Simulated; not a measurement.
NiBi:

```
Bi Ni
1.0
     4.11794    0.00000    0.00000
    -2.05897    3.56624    0.00000
     0.00000    0.00000    5.24381
Bi Ni
2 2
Direct
  0.66667 0.33333 0.75000
  0.33333 0.66667 0.25000
  0.00000 0.00000 0.00000
  0.00000 0.00000 0.50000
```

The cell comes from a database or a generator and needn't be the stable form of this composition.

Program: an electronic-structure code. Alike in all runs: task single point; level PBE; potentials or basis built-in PAW; cell as given; k mesh 8 × 8 × 5; cutoff (eV) 420; smearing fermi-dirac 0.05 eV. Hardware: 2 threads of Arm Neoverse V2, with other jobs on the host.

**Question.** Order these runs on this cell by their wall time, lowest first.
A. spin collinear, ferrimagnetic start
B. spin collinear, random start
C. spin off

**Answer.** C (2.5 s), B (15 s), A (32 s).

Caveats: the starting moments weren't kept (some runs).
